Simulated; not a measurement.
GdTe (P-6m2): majority and minority states

```yaml
crystal:
  lattice:
    - [4.14155, 0.00000, 0.00000]
    - [-2.07077, 3.58669, 0.00000]
    - [0.00000, 0.00000, 4.10524]
  atoms:
    - { symbol: Gd, position: [0.00000, 0.00000, 0.50000] }
    - { symbol: Te, position: [0.66667, 0.33333, 0.00000] }
```

The geometry is a structure from the Materials Project, held fixed and not relaxed.

Functional, mesh and filling: LDA, 9×9×8 k mesh, Fermi–Dirac smearing of 0.08 eV. LAPW is all-electron LAPW. Site moments are integrated in spheres about the atoms. Start moments (μB): Gd1 7. DFT+U (Dudarev's form): U = 3.0 eV on Gd f.

Give the density of states by spin, smoothed by a Gaussian of 0.15 eV.


```
E − E_F (eV)  majority (states/eV/cell)  minority (states/eV/cell)
       -7.00                       9.59                       0.00
       -6.75                       0.48                       0.00
       -6.50                       0.00                       0.00
       -6.25                       0.00                       0.00
       -6.00                       0.00                       0.00
       -5.75                       0.03                       0.00
       -5.50                       0.09                       0.01
       -5.25                       0.29                       0.06
       -5.00                       0.68                       0.24
       -4.75                       1.14                       0.61
       -4.50                       1.06                       1.10
       -4.25                       0.68                       1.16
       -4.00                       0.70                       0.73
       -3.75                       0.76                       0.74
       -3.50                       0.82                       0.79
       -3.25                       1.08                       0.86
       -3.00                       1.37                       1.18
       -2.75                       1.23                       1.51
       -2.50                       1.04                       1.29
       -2.25                       0.79                       1.04
       -2.00                       0.23                       0.58
       -1.75                       0.02                       0.08
       -1.50                       0.01                       0.00
       -1.25                       0.05                       0.00
       -1.00                       0.20                       0.00
       -0.75                       0.64                       0.00
       -0.50                       1.42                       0.03
       -0.25                       1.08                       0.16
        0.00                       0.43                       0.45
        0.25                       0.14                       1.03
        0.50                       0.10                       2.25
        0.75                       0.22                      10.33
        1.00                       0.56                      14.59
        1.25                       0.97                       2.97
        1.50                       1.21                       0.24
        1.75                       1.52                       0.21
        2.00                       1.50                       0.56
        2.25                       1.45                       1.05
        2.50                       1.80                       1.35
        2.75                       1.71                       1.62
        3.00                       1.33                       1.45
        3.25                       1.17                       1.31
        3.50                       1.14                       1.45
        3.75                       1.09                       1.54
        4.00                       0.74                       1.33
```
Site moments (μB): Gd1 7.44, Te2 -0.02. Cell moment 7.79 μB.

Löwdin populations of d and f shells (filled inner shells left out):

| shell | up | down |
| --- | --- | --- |
| Gd1 5d | 1.55 | 0.77 |
| Gd1 4f | 7.00 | 0.04 |

Further occupied bands lie below the window, the nearest with its top at -7.1 eV.

Spin–orbit coupling is left out although heavy atoms are present. With open f shells a run can end in a state that isn't the lowest. None of this fixes the real material's magnetic order: only patterns that fit the cell were computed, at zero temperature, with a functional that can overstate moments.

Run time: the run behind this (2 atoms in its input) took 2.9 min of wall time on one thread of Arm Neoverse N1, with a peak memory of 0.59 GiB. Command: `dft run input.yaml --threads 1 --pin off --max-ram 3072MiB --backend cpu --events-out ev --progress --plain --runs-dir out`. The host was shared, so the time is rough. The program was a development build.
